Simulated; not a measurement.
Varying the input for AlPt3

All trials start from this input:

```yaml
crystal:
  lattice:
    - [3.88993174, 0.0, 0.0]
    - [0.0, 3.88993174, 0.0]
    - [0.0, 0.0, 3.88993174]
  atoms:
    - { symbol: Al, position: [0.0, 0.0, 0.0] }
    - { symbol: Pt, position: [0.0, 0.5, 0.5] }
    - { symbol: Pt, position: [0.5, 0.5, 0.0] }
    - { symbol: Pt, position: [0.5, 0.0, 0.5] }
basis:
  ecutwfc: 420
kpoints:
  mp_grid: { grid: [4, 4, 4] }
hamiltonian:
  xc: pbe
scf:
  occupations: { method: gaussian, width: 0.1 }
output:
  forces: true
  stress: true
  eigenvalues: true
```

Command:

```bash
dft run input.yaml --threads 1 --pin off --max-ram 1331MiB --backend cpu --events-out ev --progress --plain --runs-dir out
```

The run converges in 6 SCF iterations on 10 irreducible k-points: pressure 5.56 GPa, no gap.

The inputs are trials, many of them unsound on purpose. Their numbers show the effect of the settings and aren't properties of the material. Each trial's input is given as a difference from the reference's; energies are extrapolated to zero smearing where there is one, and pressure is positive in compression.

Trial 1:

```diff
 basis:
+  precision: f64
 hamiltonian:
-  xc: pbe
+  xc: revpbe
 scf:
-  occupations: { method: gaussian, width: 0.1 }
+  occupations: { method: fermi }
+  convergence: { dr2_threshold: "1e-2 eV" }
+  max_iter: 60
```

What happens?

The program refuses the input:

```text
Error: YAML parse error: error: line 19 column 26: unknown occupation method `fermi` (expected fermi_dirac | gaussian | methfessel_paxton | cold | fixed | tetrahedron | tetrahedron_uncorrected | explicit)
```

Next try, with these keys changed back:

```diff
 scf:
-  occupations: { method: fermi }
+  occupations: { method: gaussian, width: 0.1 }
```

The run converges in 6 SCF iterations on 10 irreducible k-points: pressure 8.28 GPa, no gap. It warns that the SCF threshold is loose for the forces; that the SCF threshold is loose for the stress.

Trial 2:

```diff
 basis:
-  ecutwfc: 420
+  ecutwfc: "49 Ry"
 kpoints:
-  mp_grid: { grid: [4, 4, 4] }
+  mp_grid: { kspacing: 0.56 }
 scf:
-  occupations: { method: gaussian, width: 0.1 }
+  occupations: { method: gaussian, width: 0.016 }
+  mixing: { beta: 0.24 }
+  initial_density: { chi_scale: 0, normalization: atom }
+  max_iter: 80
+  convergence: { dr2_threshold: "1e-11 eV" }
+phonons:
+  method: fd
```

What does the program give?

The program refuses the input:

```text
Error: invalid value for `phonons.supercell`: required by the finite-displacement method on a deck with neither qmesh nor qpoints — the diagonal repeat sets the real-space truncation of the force constants; set supercell: [n1, n2, n3], or qmesh: [n1, n2 …
```

Next try, with these keys changed back:

```diff
-phonons:
-  method: fd
```

The run converges in 13 SCF iterations on 4 irreducible k-points: energy 42.9 meV per atom above the reference, pressure 5.33 GPa, no gap.

Trial 3:

```diff
 scf:
-  occupations: { method: gaussian, width: 0.1 }
+  occupations: { method: methfessel_paxton }
+accuracy: medium
```

What does the program give?

The run converges in 5 SCF iterations on 10 irreducible k-points: energy 0.02 meV per atom below the reference, pressure 5.62 GPa, no gap.

Trial 4:

```diff
 hamiltonian:
-  xc: pbe
+  xc: pw92
 scf:
-  occupations: { method: gaussian, width: 0.1 }
+  occupations: { method: methfessel_paxton, width: 0.038 }
```

How does this run end?

The run converges in 5 SCF iterations on 10 irreducible k-points: pressure -7.60 GPa, no gap.

Trial 5:

```diff
 hamiltonian:
-  xc: pbe
+  xc: blyp
 scf:
-  occupations: { method: gaussian, width: 0.1 }
+  occupations: { method: methfessel_paxton, width: 0.75 }
+  max_iter: 30
+  convergence: { dr2_threshold: "1e-7 eV" }
```

What happens?

The run converges in 6 SCF iterations on 10 irreducible k-points: pressure 16.78 GPa, no gap. It warns that the SCF threshold is loose for the stress.

Trial 6 (volume scaled):

```diff
 crystal:
   lattice:
-    - [3.88993174, 0.0, 0.0]
-    - [0.0, 3.88993174, 0.0]
-    - [0.0, 0.0, 3.88993174]
+    - [3.8743093559, 0.0, 0.0]
+    - [0.0, 3.8743093559, 0.0]
+    - [0.0, 0.0, 3.8743093559]
 scf:
+  max_iter: 40
```

What does the program give?

The run converges in 6 SCF iterations on 10 irreducible k-points: energy 7.91 meV per atom above the reference, pressure 8.71 GPa, no gap.

Run times: 7 of the runs behind this (inputs of 4 atoms) needed 2.6 to 5.6 s of wall time each (median 4.1 s), on one thread (processor not recorded). Of these: BLYP single point, 3.8 s; PBE single point (4 runs), 3.9 to 5.4 s each; revPBE single point, 5.6 s. This isn't a like-for-like benchmark. The program was a development build.
